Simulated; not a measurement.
Input for the program (plane-wave DFT, PAW):

```yaml
crystal:
  lattice:
    - [1.4406845822, 0.8317796313, 5.146655142]
    - [-1.4406845822, 0.8317796313, 5.146655142]
    - [0.0, -1.6635592627, 5.146655142]
  atoms:
    - { symbol: Na, position: [0.0, 0.0, 0.0] }
    - { symbol: Co, position: [0.5, 0.5, 0.5] }
    - { symbol: O, position: [0.23059294, 0.23059294, 0.23059294] }
    - { symbol: O, position: [0.76940706, 0.76940706, 0.76940706] }
basis:
  ecutwfc: 420
kpoints:
  mp_grid: { grid: [12, 12, 12] }
hamiltonian:
  xc: pbe
scf:
  occupations: { method: gaussian, width: 0.02 }
output:
  forces: true
  stress: true
  eigenvalues: true
relax:
  adjacent_minimum: "off"
  f_tol: 0.005
  max_steps: 80
  cell: { stress_tol: 0.05 }
```

Command:
```bash
dft run input.yaml --threads 1 --pin off --max-ram 2560MiB --backend cpu --events-out ev --progress --plain --runs-dir out
```

The calculation used DFT PBE, scalar-relativistic, plane waves, PAW.

Abridged output (final results; tables in files aren't shown):

```
SCF 7 converged in 7 iterations: F = -7747.721916 eV  dr2 = 5.03e-12
SCF converged after 7 iterations
Free energy (F): -7747.721916 eV
Harris-Foulkes:  -7747.721916 eV  (|F-HF|=1.01e-10)
Internal energy: -7747.721916 eV  (E = F + TS)
E sigma→0 (E₀):  -7747.721916 eV
Fermi energy:    10.974526 eV
--- Per-component energies (eV) ---
  E_band       = -514.373072
  E_kinetic    = 921.824021
  E_local      = -5485.081259  (includes V_loc(G=0)·N_el)
  E_nonlocal   = 665.763863
  E_hartree    = 2209.506001
  E_xc         = -345.464199
  E_vxc        = -443.546901  (∫ρ·V_xc dr)
  E_paw        = -2090.855977  (= ΣΔE_a)
  E_vpaw       = -592.349789  (= ΣTr[D̂ρ^β])
  E_aug_tail   = 0.004938  (compensation charges beyond the density's cutoff)
  E_ewald      = -3623.419304
  E_smearing   =  0.000000  (= −TS)
--- Forces (eV/Å), atoms counted from 1 ---
  atom   1  Na     0.00000000     0.00000000     0.00000000
  atom   2  Co     0.00000000     0.00000000     0.00000000
  atom   3  O      0.00000000     0.00000000    -0.00110249
  atom   4  O      0.00000000     0.00000000     0.00110249
--- Stress (GPa, compression-positive) ---
        0.028096       0.000000       0.000000
        0.000000       0.028096       0.000000
        0.000000       0.000000       0.031253
  P = ⅓ Tr σ = 0.0291 GPa (0.291 kbar)
--- Band table (eV; the first three rows and the last of 189) ---
  k-point 0: bands = ["-84.5203", "-47.8351", "-47.8351", "-47.6828", "-40.8102", "-12.7905", "-12.6320", "-12.6320", "-9.2673", "-7.4159", "4.0042", "5.3461", "5.3461", "8.1421", "8.3588", "8.3588", "9.3667", "9.3667", "10.3328", "12.5083", "12.5083", "14.1456", "18.3887"]
  k-point 1: bands = ["-84.5200", "-47.8384", "-47.8359", "-47.6823", "-40.8080", "-12.7823", "-12.6554", "-12.6362", "-9.1870", "-7.4227", "4.1113", "5.2418", "5.3868", "7.8503", "8.1248", "8.2210", "9.5088", "9.5627", "10.3576", "12.3160", "12.4657", "14.4583", "18.6767"]
  k-point 2: bands = ["-84.5192", "-47.8473", "-47.8380", "-47.6809", "-40.8022", "-12.7599", "-12.7173", "-12.6476", "-8.9631", "-7.4406", "4.4025", "5.0183", "5.4982", "6.8692", "7.7072", "8.3231", "9.6364", "9.8549", "10.3958", "11.8981", "12.3762", "15.2488", "19.3001"]
  k-point 188: bands = ["-84.5202", "-47.8351", "-47.8351", "-47.6828", "-40.8101", "-12.8234", "-12.6321", "-12.6321", "-9.0332", "-7.6680", "4.7259", "5.3670", "5.3670", "6.8897", "8.3041", "8.3041", "9.3702", "9.3702", "10.4313", "12.5480", "12.5480", "15.8791", "17.2509"]
--- Relaxed structure (5 steps of the walk, 5 accepted, 2 SCFs on fresh bases) ---
  F+E_penalty+E_count = -7747.72191633 eV   max|allowed force component| = 1.102e-3 eV/Å   (the final SCF, on the basis selected at the relaxed cell)
  cell:  # Å, volume = 38.5706 Å³
    - [1.46353170, 0.84497042, 5.19829622]
    - [-1.46353170, 0.84497042, 5.19829622]
    - [0.0, -1.68994084, 5.19829622]
  atoms:
    - { symbol: Na, position: [0.0, 0.0, 0.0] }
    - { symbol: Co, position: [0.49999999, 0.49999999, 0.5] }
    - { symbol: O, position: [0.22932938, 0.22932938, 0.22932938] }
    - { symbol: O, position: [0.77067061, 0.77067061, 0.77067061] }
```

The relaxation met its thresholds.

Time: 56 s on 1 thread of Arm Neoverse V2 (shared host), peak memory 0.43 GiB.